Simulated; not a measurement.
Runs of the program on CuPt. It takes space group R-3m (No. 166, trigonal). Conventional cell: a = 2.725 Å, b = 2.725 Å, c = 12.733 Å, α = 90.00°, β = 90.00°, γ = 120.00°. Pt (site symmetry -3m) is surrounded by 6 Cu at 2.64 Å and 6 Pt at 2.72 Å. Cu (site symmetry -3m) is surrounded by 6 Pt at 2.64 Å and 6 Cu at 2.72 Å. The cell comes from a database or a generator and needn't be the stable form of this composition.

| task | level | spin | cell | k mesh | points for each segment of the path | gap on the mesh (eV) | pressure (GPa) | relaxed volume (Å³/atom) |
| --- | --- | --- | --- | --- | --- | --- | --- | --- |
| phonons | LDA | off | as given | 8 × 8 × 8 | - | none | - | - |
| band structure | PBEsol | SOC, no magnetisation | as given | 8 × 8 × 8 | 14 | none | -3.9 | - |
| relaxation of cell and atoms | RPBE | off | relaxed | 11 × 11 × 11 | - | none | 0.0 | 14.35 |
| relaxation of cell and atoms | BLYP+D4 | off | relaxed | 11 × 11 × 11 | - | none | 0.0 | (a) |
| band structure | revPBE | off | as given | 11 × 11 × 11 | 14 | none | 8.9 | - |

Alike in all rows: potentials or basis built-in PAW; cutoff (eV) 420; smearing fermi-dirac 0.05 eV.

Problem. Fill in the values left out.

Solution. (a) 13.85.

Caveats: the PAW data sets come from PBE, with cores solved anew for the run's functional, which leaves a small shift of forces and pressure; the plane-wave basis is chosen anew once the cell has moved, so the energies of steps on either side of that aren't comparable (some runs); pairwise dispersion overbinds metals, which lowers pressure and volume (some runs); spin-orbit coupling is left out, which moves the levels of the heavy elements (some runs).

A k mesh can miss the band edges, and rows without SOC leave out spin-orbit coupling on Pt.

A gap of «none» marks a metal or a gap under the smearing width.

Runs at the PBE level aren't shown here.

Wall-clock times: revPBE band structure (2 atoms), 9.9 s; BLYP+D4 cell relaxation (2 atoms), 36 s; RPBE cell relaxation (2 atoms), 42 s; PBEsol band structure with spin-orbit coupling (2 atoms), 54 s; LDA phonon run, 72 s. They ran on 2 threads of Intel Xeon at 2.5 GHz (Skylake/Cascade Lake). Launch command: `dft run input.yaml --threads 2 --pin off --max-ram 5632MiB --backend cpu --events-out ev --progress --plain --runs-dir out`. This isn't a like-for-like benchmark. The hosts were shared, so the times are rough. The program was a development build.
